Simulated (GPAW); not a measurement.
# HfZrC2 (P1) in GPAW: single point with PBE

Aim: the single point of HfZrC2 with PBE.

All numbers are computed with GPAW 26.7.0; they aren't measurements. Logs are shortened: lines on timing, memory, paths and dates and some standing lists are left out, and cuts for length are marked. The log counts tension as positive stress, the text compression.

### 1 The cell of the first run

The typed cell holds 4 atoms: a = 3.306 Å, b = 3.306 Å, c = 4.668 Å, α = 90.00°, β = 90.00°, γ = 90.00°.

The cell comes from a database or a generator and needn't be the stable form of this composition.

### 2 Single point, PBE (atoms moved at random, drawn with an rms of 0.05 Å)

The input, run.py:

```python
from ase.dft.bandgap import bandgap
from ase.io import read, write
from ase.units import GPa
from gpaw import GPAW, PW

atoms = read('POSCAR')

calc = GPAW(mode=PW(800),
            xc='PBE',
            kpts={'size': (8, 8, 6), 'gamma': True},
            occupations={'name': 'fermi-dirac', 'width': 0.05},
            nbands=31,
            convergence={'density': 1e-05, 'energy': 1e-05},
            maxiter=150,
            txt='gpaw.txt')
atoms.calc = calc
energy = atoms.get_potential_energy()
forces = atoms.get_forces()
stress = atoms.get_stress()
calc.write('gs.gpw')
write('result.traj', atoms)
print(f'Energy: {energy:.6f} eV')
print('Forces (eV/A):')
print(forces.round(4))
print('Stress (GPa):', (stress / GPa).round(3))
print('Fermi level:', round(calc.get_fermi_level(), 4), 'eV')
print(f'Gap: {bandgap(calc)[0]:.4f} eV, direct: {bandgap(calc, direct=True)[0]:.4f} eV')
```

The input, POSCAR:

```
HfZrC2
1.0
    3.3062983200      0.0000000000      0.0000000000
    0.0000000000      3.3062983200      0.0000000000
    0.0000000000      0.0000000000      4.6678928000
Hf Zr C
1 1 2
Direct
    0.0106520000     -0.0020330000      0.0021560000
    0.5068690000      0.5088940000      0.4889590000
    0.4978390000      0.5139460000      0.0017910000
    0.0037050000     -0.0014360000      0.4978450000
```

Potentials or basis: GPAW PAW data sets (gpaw-data 1.2.1), pw.

Run with:

```console
$ OMP_NUM_THREADS=1 python run.py
```

gpaw.txt:

```text
__  _  _
 | _ |_)|_||  |
 |__||  | ||/\| - 26.7.0

Input parameters:
  mode=PW(ecut=800.0),
  convergence={'density': 1e-05, 'energy': 1e-05},
  kpts=MonkhorstPack(size=(8, 8, 6), gamma=True),
  maxiter=150,
  nbands=31,
  occupations=Occupations(name='fermi-dirac', width=0.05),
  xc=XC(name='PBE')

Diagonalizing LCAO Hamiltonian
Converting LCAO to pw mode
   .-------.
  /|       |
 * |       |
 | C       |
 | |  Zr   |
 | |       |
 | Hf------.
 |/   C   /
 *-------*

Atoms  # Å, Bohr magnetons
|   | symbol |        x |         y |        z |    initial magnetic moments |
|---|--------|----------|-----------|----------|-----------------------------|
| 0 |     Hf | 0.035219 | -0.006722 | 0.010064 | ( 0.0000,  0.0000,  0.0000) |
| 1 |     Zr | 1.675860 |  1.682555 | 2.282408 | ( 0.0000,  0.0000,  0.0000) |
| 2 |      C | 1.646004 |  1.699259 | 0.008360 | ( 0.0000,  0.0000,  0.0000) |
| 3 |      C | 0.012250 | -0.004748 | 2.323887 | ( 0.0000,  0.0000,  0.0000) |

Unit cell  # Å
| periodic |        x |        y |        z |  lengths |    angles |
|----------|----------|----------|----------|----------|-----------|
|      yes | 3.306298 | 0.000000 | 0.000000 | 3.306298 | 90.000000 |
|      yes | 0.000000 | 3.306298 | 0.000000 | 3.306298 | 90.000000 |
|      yes | 0.000000 | 0.000000 | 4.667893 | 4.667893 | 90.000000 |

Number of symmetries: 1
Symmetry operations  # r_c * U_cc + t_c -> r_c
|   | kind |            matrix            |
|---|------|------------------------------|
| 0 |  E   |  1, 0, 0,  0, 1, 0,  0, 0, 1 |

BZ-sampling:
  Number of BZ points: 384
  Number of IBZ points: 196

  Monkhorst-Pack size: [8, 8, 6]
  Monkhorst-Pack shift: [0.0625, 0.0625, 0.08333333333333333]

K-points  # in reciprocal-cell coordinates
|     |                                coordinates |     weight |
|-----|--------------------------------------------|------------|
|   0 | (  0.00000000,   0.00000000,   0.00000000) | 0.00260417 |
|   1 | (  0.00000000,   0.00000000,   0.16666667) | 0.00520833 |
|   2 | (  0.00000000,   0.00000000,   0.33333333) | 0.00520833 |
|   3 | (  0.00000000,   0.00000000,   0.50000000) | 0.00260417 |
|   4 | (  0.00000000,   0.12500000,  -0.33333333) | 0.00520833 |
|   5 | (  0.00000000,   0.12500000,  -0.16666667) | 0.00520833 |
|   6 | (  0.00000000,   0.12500000,   0.00000000) | 0.00520833 |
|   7 | (  0.00000000,   0.12500000,   0.16666667) | 0.00520833 |
|   8 | (  0.00000000,   0.12500000,   0.33333333) | 0.00520833 |
|   9 | (  0.00000000,   0.12500000,   0.50000000) | 0.00520833 |
| ... |                                            |            |
| 195 | (  0.50000000,   0.50000000,   0.50000000) | 0.00260417 |

Plane wave coefficients: 2653
Cutoff: 800.0 eV

Spin-components: 1 (collinear spins)
Bands:           31
Projectors:      22
Spin-degeneracy: 2
Datatype:        complex128

Density:
  Valence electrons: 32.0
  Components: 1
  Grid points: [24 24 32]
  Charge: 0.0  # |e|

Potential:
  Grid points: [24 24 32]

species:
  Hf:
    name:    Hafnium
    Z:       72.0
    valence: 12
    core:    60
    charge:  0.0  # [|e|]
    compensation charges:
      type: gauss
      rc: 0.41  # [Å]
      lmax: 2
    cutoffs:
      filter: 2.36  # [Å]
      core: 4.02  # [Å]
    projectors
    | kind |    occ | energy [eV] | rcut [Å] |
    |------|--------|-------------|----------|
    |   5s |  2.000 |     -66.831 |    1.397 |
    |   6s |  2.000 |      -5.097 |    1.397 |
    |   5p |  6.000 |     -35.599 |    1.307 |
    |   6p |  0.000 |      -1.401 |    1.307 |
    |   5d |  2.000 |      -2.699 |    1.334 |
    |    d |        |      24.513 |    1.334 |

    Using partial waves for Hf as LCAO basis

  Zr:
    name:    Zirconium
    Z:       40.0
    valence: 12
    core:    28
    charge:  0.0  # [|e|]
    compensation charges:
      type: gauss
      rc: 0.40  # [Å]
      lmax: 2
    cutoffs:
      filter: 2.39  # [Å]
      core: 1.59  # [Å]
    projectors
    | kind |    occ | energy [eV] | rcut [Å] |
    |------|--------|-------------|----------|
    |   4s |  2.000 |     -54.478 |    1.323 |
    |   5s |  2.000 |      -4.438 |    1.323 |
    |   4p |  6.000 |     -32.467 |    1.334 |
    |   5p |  0.000 |      -1.470 |    1.334 |
    |   4d |  2.000 |      -3.600 |    1.244 |
    |    d |        |      23.611 |    1.244 |

    Using partial waves for Zr as LCAO basis

  C:
    name:    Carbon
    Z:       6.0
    valence: 4
    core:    2
    charge:  0.0  # [|e|]
    compensation charges:
      type: gauss
      rc: 0.20  # [Å]
      lmax: 2
    cutoffs:
      filter: 1.14  # [Å]
      core: 1.14  # [Å]
    projectors
    | kind |    occ | energy [eV] | rcut [Å] |
    |------|--------|-------------|----------|
    |   2s |  2.000 |     -13.751 |    0.635 |
    |   2p |  2.000 |      -5.284 |    0.635 |
    |    s |        |      13.461 |    0.635 |
    |    p |        |      21.927 |    0.635 |
    |    d |        |       0.000 |    0.635 |

    Using partial waves for C as LCAO basis

Reference energy: -509834.942742  # eV

eigensolver:
  PPCG
  Converge bands: occupied
  niter=2

density mixing:
  MSR1-Mixer
  Pratt-step length: 0.05
  Maximum mixing coefficient: 0.75
  Old densities: 10
  SVD Regularization: 0.005
  Good broyden scale: 1.0
  Trust region scale: 1.0
  Backstep threshold: 4.0
  History deletion threshold: 6.0
  Fourier metric: weight=20.0, sigma=0.015

occupation numbers:
  Fermi-Dirac:
    width: 0.0500  # eV

poisson solver:
  ecut: 6400.0  # eV

xc functional:
  name: PBE with 2 nearest neighbor stencil

convergence criteria:
- Maximum integral of absolute [dens]ity change: 1e-05 electrons / valence electron
- Maximum [total energy] change in last 3 cyles: 1e-05 eV / valence electron
- Maximum integral of absolute [eigenst]ate change: 4e-08 eV^2 / valence electron
maximum number of iterations: 150

SCF iterations
|iter     | |      energy | eigst |  dens |
|---------|-|-------------|-------|-------|
|iter:   1| |  -40.682446 | -0.00 |       |
|iter:   2| |  -39.482757 | -1.63 | -0.80 |
|iter:   3| |  -36.900076 | -1.01 | -0.88 |
|iter:   4| |  -36.921697 | -2.92 | -1.60 |
|iter:   5| |  -36.942241 | -2.98 | -1.80 |
|iter:   6| |  -36.939320 | -3.53 | -2.40 |
|iter:   7| |  -36.939186 | -4.82 | -3.04 |
|iter:   8| |  -36.939162c| -5.52 | -3.47 |
|iter:   9| |  -36.939163c| -7.11 | -3.97 |
|iter:  10| |  -36.939163c| -7.66c| -4.34 |
|iter:  11| |  -36.939163c| -8.68c| -5.39c|

Converged in 11 steps
Energy contributions relative to reference atoms: (reference = -509834.942742)

Energy contributions:
  Kinetic:          34.315708
  Coulomb:         -36.878886
  Zero:             -0.033571
  External:          0.000000
  Xc:              -34.340333
  Entropy:          -0.004162
  Spinorbit:         0.000000
  ----------------------------
  Free energy:     -36.941244
  Extrapolated:    -36.939163

dipole moment: (-17.917371, 18.457565, -25.866378)  # |e|*Ang

Fermi level: 10.713
Eigenvalues  # (at kpt = [0.000, 0.000, 0.000])
| band index |      eig [eV] | occ [0-2] |
|------------|---------------|-----------|
|          0 |       -50.216 |     2.000 |
|        ... |               |           |
|          6 |       -15.194 |     2.000 |
|          7 |       -15.193 |     2.000 |
|          8 |        -1.069 |     2.000 |
|          9 |         0.488 |     2.000 |
|         10 |         8.422 |     2.000 |
|         11 |         8.922 |     2.000 |
|         12 |        10.645 |     1.586 |
|         13 |        10.704 |     1.087 |
|         14 |        11.566 |     0.000 |
|         15 |        11.641 |     0.000 |
|         16 |        11.668 |     0.000 |
|         17 |        12.003 |     0.000 |
|         18 |        12.075 |     0.000 |
|         19 |        12.172 |     0.000 |
|         20 |        13.812 |     0.000 |
|         21 |        13.850 |     0.000 |
|        ... |               |           |
|         30 |        28.827 |     0.000 |

No gap
No difference between direct/indirect transitions

Forces  # eV/Ang
|        x |        y |        z |
|----------|----------|----------|
| -0.30627 |  0.37612 | -0.58113 |  # Hf   0
| -0.09725 | -0.24542 |  0.88038 |  # Zr   1
|  0.30295 | -0.34297 | -0.26438 |  # C    2
|  0.10056 |  0.21229 | -0.03480 |  # C    3

Stress tensor  # eV/Ang^3
|         x |         y |         z |
|-----------|-----------|-----------|
| -0.009121 |  0.001995 | -0.000603 |
|  0.001995 | -0.008476 |  0.000908 |
| -0.000603 |  0.000908 | -0.011134 |

# Writing to gs.gpw (mode='')
```

Wall time 4.6 min (1 thread of Arm Neoverse V2, shared host); peak memory 0.56 GiB.

What came out:

```
Free energy            : -36.9412 eV
Pressure               : 1.5 GPa
Largest force          : 0.919 eV/Å
Band gap on the k mesh : none (metal or under the smearing width)
```

Forces in eV/Å, atoms in the order of the input:
```
Hf  -0.306  0.376 -0.581
Zr  -0.097 -0.245  0.880
C    0.303 -0.343 -0.264
C    0.101  0.212 -0.035
```

The run has no spin-orbit coupling, so splittings on Hf are missing.
